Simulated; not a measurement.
# Sr2IN: frozen-core PAW against all-electron methods

```yaml
crystal:
  lattice:
    - [2.01108, 1.16110, 7.75420]
    - [-2.01108, 1.16110, 7.75420]
    - [0.00000, -2.32219, 7.75420]
  atoms:
    - { symbol: Sr, position: [0.22328, 0.22328, 0.22328] }
    - { symbol: Sr, position: [0.77672, 0.77672, 0.77672] }
    - { symbol: I, position: [0.00000, 0.00000, 0.00000] }
    - { symbol: N, position: [0.50000, 0.50000, 0.50000] }
```

Atoms are numbered in the order listed.

Structure from Materials Project entry mp-569677 (possibly hypothetical), not relaxed further.

No spin–orbit coupling, which matters for the heavy atoms here.

Levels of theory: DFT, PBEsol, PAW with the program's default frozen-core files, scalar-relativistic; DFT, PBEsol, all-electron PAW with datasets made for the crystal, scalar-relativistic; DFT, PBEsol, all-electron LAPW, scalar-relativistic.

For PAW: a Γ-centred 9×9×9 k mesh, Fermi–Dirac smearing of 0.02 eV, cutoff 420 eV, no spin polarisation; the PAW files were made with PBE, and the program remakes their frozen cores for this functional. The crystal-made all-electron datasets (AE datasets) take a cutoff of 240 eV at this cell. LAPW targets a basis error of 0.5 meV/atom. The runs share mesh, smearing and spin set-up. Plane-wave (PAW) pressures include the program's estimate of the Pulay term.

Stress and pressure are positive in compression.

No spin–orbit coupling: at heavy atoms the gradients can be off by tens of per cent for that reason.

Levels count from the top of the valence band.

| quantity | PAW | AE datasets | LAPW |
| --- | --- | --- | --- |
| pressure (GPa) | -1.84 | -1.84 | -1.84 |
| stress xx (GPa) | -2.01 | -2.00 | -2.00 |
| stress zz (GPa) | -1.52 | -1.52 | -1.52 |
| force on Sr1, z (eV/Å) | -0.052 | -0.052 | -0.052 |
| band gap (eV) | 1.746 | 1.748 | 1.748 |
| highest filled level at S2 (eV) | -0.024 | -0.024 | -0.024 |
| lowest empty level at S2 (eV) | 3.049 | 3.049 | 3.049 |
| highest filled level at Γ (eV) | -0.188 | -0.188 | -0.188 |
| lowest empty level at Γ (eV) | 1.746 | 1.748 | 1.748 |
| highest filled level at H2 (eV) | -0.024 | -0.024 | -0.024 |
| lowest empty level at H2 (eV) | 3.057 | 3.057 | 3.057 |
| field gradient Vzz at Sr1 (10²¹ V/m²) | 3.57 | 3.53 | – |
| field gradient Vzz at I3 (10²¹ V/m²) | 18.10 | 18.18 | – |
| field gradient Vzz at N4 (10²¹ V/m²) | 0.76 | 0.76 | – |

PAW's pressure differs from the LAPW value by about 0.01 GPa or less.

Cost: 3 timed runs behind this (inputs of 4 atoms) took 31 to 68 s of wall time each, on one thread (processor not recorded). The program was a development build.
